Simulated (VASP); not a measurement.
Runs of VASP 6.6.1 on GaP. It takes space group P6_3mc (No. 186, hexagonal). Conventional cell: a = 3.842 Å, b = 3.842 Å, c = 6.333 Å, α = 90.00°, β = 90.00°, γ = 120.00°. Around Ga (site symmetry 3m) lie 4 P at 2.36 to 2.37 Å. P (site symmetry 3m) is surrounded by 4 Ga at 2.36 to 2.37 Å. Measurements of this composition are mostly on another form, of space group No. 216.

| task | level | cell | cutoff (eV) | gap on the mesh (eV) | pressure (GPa) | relaxed volume (Å³/atom) | largest force (eV/Å) |
| --- | --- | --- | --- | --- | --- | --- | --- |
| band structure | RPBE | as given | 520 | 1.46 | - | - | - |
| band structure | revPBE | as given | 520 | 1.43 | (b) | - | - |
| band structure | AM05 | as given | 520 | 1.33 | -0.4 | - | 0.01 |
| band structure | PW91 | as given | 520 | 1.36 | - | - | - |
| relaxation of cell and atoms | AM05 | relaxed | 600 | 1.34 | 0.0 | 20.14 | 0.01 |
| relaxation of cell and atoms | revPBE | relaxed | 600 | 1.31 | 0.0 | 21.24 | 0.01 |
| relaxation of cell and atoms | BLYP | relaxed | 600 | 1.06 | 0.0 | (a) | - |
| relaxation of cell and atoms | RPBE | relaxed | 600 | 1.31 | -0.1 | 21.41 | 0.01 |

Alike in all rows: potentials or basis VASP PAW PBE potentials, release 64 (Ga_d, P); no spin polarisation; k mesh 8 × 8 × 4; smearing fermi-dirac 0.05 eV.

Q: Estimate the missing entries.

A: (a) 21.97; (b) 3.9.

Caveats: the PAW data sets were made with another functional, which shifts forces and pressure a little.

A k mesh can miss the band edges, and the runs leave out spin-orbit coupling on Ga.

Runs at the PBE level aren't shown here.

Time and hardware: 8 timed runs behind this (inputs of 4 atoms) took 1.8 to 3.7 min of wall time each (median 2.4 min), on one MPI rank of Intel Xeon Platinum 8488C (Sapphire Rapids) or Intel Xeon Platinum 8559C (Emerald Rapids). Among them: RPBE band structure, 1.8 min; revPBE cell relaxation, 1.9 min; AM05 cell relaxation, 2.4 min; RPBE cell relaxation, 2.5 min; AM05 band structure, 3.7 min; BLYP cell relaxation, 3.7 min. Each time covers all that its run computed. The hosts were shared, so the times are rough.
